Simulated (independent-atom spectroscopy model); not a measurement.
CaMgSi: microprobe k-ratios

Material: CaMgSi, density 2.258 g/cm³ (from a cell in the Crystallography Open Database). k-ratios are calculated against notional pure-element standards by Monte Carlo with 8000 tracks; absorption is included, secondary fluorescence is not, and H to Be give no line.

Beam 25 keV at normal incidence, take-off angle 40°.

```tsv
line	mass share (%)	k-ratio	k / mass fraction	escaping fraction	mean depth (nm)
Ca Kα	43.3	0.380	0.88	0.82	1800
Mg Kα	26.3	0.154	0.59	0.40	2000
Si Kα	30.4	0.178	0.59	0.46	2000
```

Run: 1.5 s of CPU time on 1 thread of Intel(R) Xeon(R) Processor @ 2.60GHz (shared host), peak memory 0.87 GiB. The time includes the standards where they had not yet been cached.
